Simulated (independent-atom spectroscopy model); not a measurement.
Simulated without chemical shifts from Dirac-Slater cross sections, dipole angular factors and TPP-2M paths; analyser transmission is flat. The TPP-2M gap parameter is set to 0, which shortens the paths if the solid is an insulator. Listed are full shells bound by more than 14 eV, with kinetic energy above 150 eV and area above 1 % of the strongest (a doublet is listed only if both partners pass the cuts on binding and kinetic energy, and then whole if its stronger partner passes 1 %); Auger lines and the 2s levels of N, O and F are left out, and shallow levels are bands in real solids. Conditions: photon energy 1253.6 eV, 90° between source and analyser; density 3.139 g/cm³.

Q: Which composition gives this spectrum?

| binding energy (eV) | relative intensity |
| --- | --- |
| 18.3 | 6.3 |
| 30.8 | 4.1 |
| 32.6 | 2.1 |
| 34.8 | 4.9 |
| 56.4 | 2.2 |
| 202.3 | 25.1 |
| 205.0 | 17.3 |
| 294.6 | 38.9 |
| 297.3 | 19.9 |
| 360.6 | 23.1 |
| 376.1 | 11.5 |
| 378.6 | 30.6 |
| 466.6 | 8.7 |
| 532.0 | 100.0 |

In this model the signal per atom, relative to the largest, is 0.518 for the peak at 294.6, 1.00 for the peak at 202.3, 0.498 for the peak at 532.0.

A. KNb₃O₈
B. K₂Nb₂O₉
C. K₃NbO₈
D. KNb₄O₆

A: C. Assignments: 18.3 K 3p, 30.8 Nb 4p3/2, 32.6 Nb 4p1/2, 34.8 K 3s, 56.4 Nb 4s, 202.3 Nb 3d5/2, 205.0 Nb 3d3/2, 294.6 K 2p3/2, 297.3 K 2p1/2, 360.6 Nb 3p3/2, 376.1 Nb 3p1/2, 378.6 K 2s, 466.6 Nb 3s, 532.0 O 1s. Intensity over signal per atom gives K 38.9/0.518 ≈ 75, Nb 25.1/1.00 ≈ 25, O 100.0/0.498 ≈ 200, in the ratio 3 : 1 : 8.
